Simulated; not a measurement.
Crystal: CaHBr.

```
Br Ca H
1.0
     3.85800    0.00000    0.00000
     0.00000    3.85800    0.00000
     0.00000    0.00000    7.91100
Br Ca H
2 2 2
Direct
  0.50000 0.00000 0.33000
  0.00000 0.50000 0.67000
  0.50000 0.00000 0.86000
  0.00000 0.50000 0.14000
  0.50000 0.50000 0.00000
  0.00000 0.00000 0.00000
```

Base run:

```yaml
Program: an electronic-structure code
Functional: HSE06
Potentials_or_basis: built-in PAW
Cutoff: 420 eV
Density_cutoff: 1680 eV
k_mesh: 6 × 6 × 4
Occupations: fermi-dirac, width 0.05 eV
Spin: no spin polarisation
```

Its results: band gap on the k mesh 4.86 eV, indirect (least direct gap 5.30 eV); largest force 1.241 eV/Å.

Q: The run is repeated on the same cell with these changes: functional from HSE06 to PBE0. What comes out?

A: Band gap on the k mesh 5.58 eV, indirect (least direct gap 6.01 eV); largest force 1.245 eV/Å.

Caveats: the PAW data sets come from PBE, with cores solved anew for the run's functional, which leaves a small shift of forces and pressure; forces of over 1 eV/Å show positions far from the minimum, so gaps and moduli don't describe the material at rest.

Not every run made on this cell is shown here.

Wall time of the runs with 6 atoms in the input: PBE0 band structure, 82 s; HSE06 band structure, 89 s. They ran on one NVIDIA H100 GPU, with 2 threads of AMD EPYC 7R13 (Zen 3). The times give a sense of scale, and aren't a controlled comparison. The hosts were shared with other jobs. The program was a development build.
